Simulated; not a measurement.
The system is Ca3PbO.

```
Pb Ca O
1.0
     4.84700    0.00000    0.00000
     0.00000    4.84700    0.00000
     0.00000    0.00000    4.84700
Pb Ca O
1 3 1
Direct
  0.00000 0.00000 0.00000
  0.50000 0.50000 0.00000
  0.50000 0.00000 0.50000
  0.00000 0.50000 0.50000
  0.50000 0.50000 0.50000
```

Base run:

* Program: an electronic-structure code
* Functional: r2SCAN
* Potentials or basis: all-electron LAPW, scalar-relativistic
* Cutoff: 223 eV
* Density cutoff: 891 eV
* Basis error allowed: 0.002 eV/atom
* k mesh: 6 × 6 × 6
* Occupations: fermi-dirac, width 0.05 eV
* Spin: no spin polarisation

Its results: pressure -0.4 GPa.

Question: The run is repeated on the same cell with these changes: functional from r2SCAN to PBEsol. What comes out?

Answer: Pressure -1.6 GPa.

Not every run made on this cell is shown here.

Time and hardware: of two timed runs behind this (inputs of 5 atoms), the shorter took 50 s of wall time and the longer 66 s, on 4 threads of Intel Xeon at 2.5 GHz (Skylake/Cascade Lake). The hosts were shared, and the program was a development build.
